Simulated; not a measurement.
## InAg3 under changes of volume

One of the cells (17.791 Å³/atom); the others are scaled copies at fixed shape and fractional positions:

```xyz
4
Lattice="4.1440 0.0000 0.0000 0.0000 4.1440 0.0000 0.0000 0.0000 4.1440" Properties=species:S:1:pos:R:3 pbc="T T T"
In    0.0000    0.0000    0.0000
Ag    2.0720    2.0720    0.0000
Ag    2.0720    0.0000    2.0720
Ag    0.0000    2.0720    2.0720
```

* Program: an electronic-structure code
* Functional: LDA
* Potentials or basis: built-in PAW
* Cutoff: 420 eV (not typed: the program's choice for these potentials)
* k mesh: 7 × 7 × 7
* Occupations: fermi-dirac, width 0.05 eV
* Spin: no spin polarisation

```tsv
volume (Å³/atom)	energy over the lowest point (meV/atom)	pressure (GPa)
16.723	2.52	2.5
17.079	0.00	-0.2
17.435	3.10	-2.5
17.791	?	?
18.147	23.30	-6.3
18.503	39.17	-7.9
18.858	58.18	-9.2
```

What does the run at 17.791 Å³/atom give?

Energy over the lowest point 11.08 meV/atom; pressure -4.6 GPa.

Worked out: A Birch-Murnaghan fit of order 3 (a polynomial in V^(-2/3)) to the other rows has its minimum at 17.05 Å³/atom with B0 = V·E''(V) = 122 GPa and B' = 5.7. It gives 11.08 meV/atom at 17.791 Å³/atom, against the run's 11.08, and -dE/dV = -4.6 GPa, against -4.6.

Energies are extrapolated to zero smearing.

Caveats: the PAW data sets come from PBE, with cores solved anew for the run's functional, which leaves a small shift of forces and pressure.

Cost: 7 timed runs behind this (LDA single point; inputs of 4 atoms) took 1.3 to 2.3 s of wall time each (median 1.6 s), on 2 threads of AMD EPYC 7R13 (Zen 3). Launch command: `dft run input.yaml --threads 2 --pin off --max-ram 5632MiB --backend cpu --events-out ev --progress --plain --runs-dir out`. The hosts were shared, so the times are rough. The program was a development build.
